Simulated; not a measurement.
# Calculated 85Rb nuclear quadrupole resonance for RbAlH8N4

Cell: a Materials Project structure (computed, not necessarily an observed phase), taken as it stands.

```cif
data_RbAlH8N4
_symmetry_space_group_name_H-M 'P4/n:1'
_symmetry_Int_Tables_number 85
_cell_length_a 7.9792
_cell_length_b 7.9792
_cell_length_c 5.1341
_cell_angle_alpha 90.000
_cell_angle_beta 90.000
_cell_angle_gamma 90.000
loop_
_atom_site_label
_atom_site_type_symbol
_atom_site_symmetry_multiplicity
_atom_site_Wyckoff_symbol
_atom_site_fract_x
_atom_site_fract_y
_atom_site_fract_z
Rb Rb 2 c 0.0000 0.5000 0.6240
Al Al 2 a 0.5000 0.5000 0.0000
H5 H 8 g 0.2144 0.5267 0.1406
H6 H 8 g 0.4597 0.3299 0.6045
N N 8 g 0.4721 0.6837 0.7731
```

One atom of each set is listed.

Method: Kohn–Sham DFT, PBE, plane waves and PAW, scalar-relativistic, 420 eV cutoff, Γ-centred 4×4×6 k-points, Fermi–Dirac smearing 0.02 eV.

85Rb: I = 5/2, Q = 276.0 mb (year-2017 value). Static lattice, zero field.

**Question.** Predict the zero-field 85Rb lines of each site.

**Answer.** For I = 5/2 and η = 0 the lines are 3|C_Q|/20 and twice that; η pulls their ratio below 2.

```json
{"site": "Rb", "atoms": "2", "V_zz (10²¹ V/m²)": "2.23", "C_Q (MHz)": "14.9", "η": "0.00", "line frequencies (MHz)": "2.23, 4.46"}
```

**Question.** And for 87Rb (I = 3/2, Q = 133.5 mb) on Rb?

**Answer.** C_Q scales with Q to 7.19 MHz, with lines at 3.59 MHz.

An axis of threefold or higher order runs through Rb, so V_zz lies along it and η is zero.

Without spin–orbit coupling (the program notes it for Rb) the gradients can shift by some per cent, and by up to a factor of two, as the program warns.

Cost: a run of the calculation behind this (28 atoms in its input) took 28 s on one thread of Intel Xeon 6975P-C (Granite Rapids). Command: `dft run input.yaml --threads 1 --pin off --max-ram 2560MiB --backend cpu --events-out ev --progress --plain --runs-dir out`. The host was shared, and the program was a development build.
